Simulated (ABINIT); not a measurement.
The system is Cd2SeS.

```
Cd Se S
1.0
     4.29765    0.00000    0.00000
    -2.14883    3.72188    0.00000
     0.00000    0.00000    7.00787
Cd Se S
2 1 1
Direct
  0.33333 0.66667 0.00964
  0.00000 0.00000 0.49023
  0.33333 0.66667 0.62575
  0.00000 0.00000 0.12238
```

The cell comes from a database or a generator and needn't be the stable form of this composition.

- Program: ABINIT 10.8.3 (patched build)
- Task: relaxation of cell and atoms
- Functional: LDA
- Potentials or basis: JTH PAW LDA v2.0
- Cutoff: 599 eV
- k mesh: 6 × 6 × 3
- Occupations: fermi-dirac, width 0.05 eV
- Spin: no spin polarisation

At the start: pressure -4.8 GPa; volume 28.02 Å³/atom.

Problem. How do energy, volume and symmetry change on relaxing?

Solution. Over 8 steps the energy falls by 41.6 meV/atom and the volume is 25.44 Å³/atom (-9.2 %); space group P3m1 (No. 156, to 0.05 Å).

Step by step:
| step | energy change (eV) | largest force (eV/Å) | pressure (GPa) | volume (Å³) |
| --- | --- | --- | --- | --- |
| 1 | 0.0000 | 0.0225 | -4.77 | 112.09 |
| 2 | -0.0454 | 0.0250 | -4.17 | 110.47 |
| 3 | -0.1621 | 0.0874 | 0.84 | 100.61 |
| 4 | -0.1655 | 0.0649 | -0.10 | 102.09 |
| 5 | -0.1657 | 0.0616 | -0.01 | 101.94 |
| 6 | -0.1659 | 0.0479 | 0.08 | 101.78 |
| 7 | -0.1661 | 0.0285 | 0.12 | 101.69 |
| 8 | -0.1663 | 0.0164 | 0.08 | 101.75 |

Final structure:
```
Cd Se S
1.0
     4.15920    0.00000    0.00000
    -2.07960    3.60197    0.00000
     0.00000    0.00000    6.79156
Cd Se S
2 1 1
Cartesian
  0.0000 2.4013 0.0717
  0.0000 0.0000 3.3203
  0.0000 2.4013 4.2587
  0.0000 0.0000 0.8252
```

Run time: the LDA cell relaxation behind this (4 atoms in its input) took 15 min of wall time on one thread of AMD EPYC (Zen 3). The command was `abinit run.abi > log 2>&1`. The host was shared, so the time is rough.
